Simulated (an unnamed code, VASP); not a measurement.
## TlCl in VASP and in the unnamed code

The input INCAR:

```
SYSTEM = TlCl
ALGO = Normal
EDIFF = 1E-6
EDIFFG = -0.005
ENCUT = 600
GGA = PS
IBRION = 2
ISIF = 3
ISMEAR = 0
LASPH = .True.
LCHARG = .False.
LREAL = .False.
LWAVE = .False.
NELM = 80
NSW = 100
PREC = Accurate
SIGMA = 0.02
```

The input KPOINTS:

```
k-points
0
Gamma
  8 8 8
  0 0 0
```

The input POSCAR:

```
TlCl
1.0
    0.0000000000      3.2195507644      3.2195507644
    3.2195507644      0.0000000000      3.2195507644
    3.2195507644      3.2195507644      0.0000000000
Tl Cl
1 1
Direct
    0.0000000000      0.0000000000      0.0000000000
    0.5000000000      0.5000000000      0.5000000000
```

Input for the unnamed code:

```yaml
crystal:
  lattice:
    - [0.0, 3.2195507644, 3.2195507644]
    - [3.2195507644, 0.0, 3.2195507644]
    - [3.2195507644, 3.2195507644, 0.0]
  atoms:
    - { symbol: Tl, position: [0.0, 0.0, 0.0] }
    - { symbol: Cl, position: [0.5, 0.5, 0.5] }
basis:
  ecutwfc: 420
kpoints:
  mp_grid: { grid: [8, 8, 8] }
hamiltonian:
  xc: pbesol
scf:
  occupations: { method: gaussian, width: 0.02 }
output:
  forces: true
  stress: true
  eigenvalues: true
relax:
  adjacent_minimum: "off"
  f_tol: 0.005
  max_steps: 80
  cell: { stress_tol: 0.05 }
```

The cell comes from a database or a generator and needn't be the stable form of this composition.

Alike in both runs: task relaxation of cell and atoms; functional PBEsol; k mesh 8 × 8 × 8; occupations gaussian, width 0.02 eV; no spin polarisation.

|  | VASP | unnamed code |
| --- | --- | --- |
| version | VASP 6.6.1 | unnamed code |
| potentials or method | VASP PAW PBE potentials, release 64 (Tl_d, Cl) | scalar-relativistic, plane waves, PAW |
| plane-wave cutoff (eV) | 600 | 420 |
| valence electrons in the cell | 20 | 20 |

```csv
,VASP,unnamed code,unnamed code less VASP
"gap on the k mesh at the Fermi level, each at its own relaxed structure (eV)",2.10,2.08,-0.014
relaxed volume (Å³/atom),31.74,31.69,-0.051
relaxed cell length with the largest relative difference (Å),4.478,4.475,-0.0024
energy change over the relaxation (meV/atom),-5,-5,0.0
```

Caveats: the PAW data sets were made with another functional, which shifts forces and pressure a little (VASP); spin-orbit coupling is left out, which as a rule narrows the gap of such compounds by several tenths of an eV. PBEsol gaps usually lie below the measured ones, often by a third to a half. A k mesh can miss the band edges.
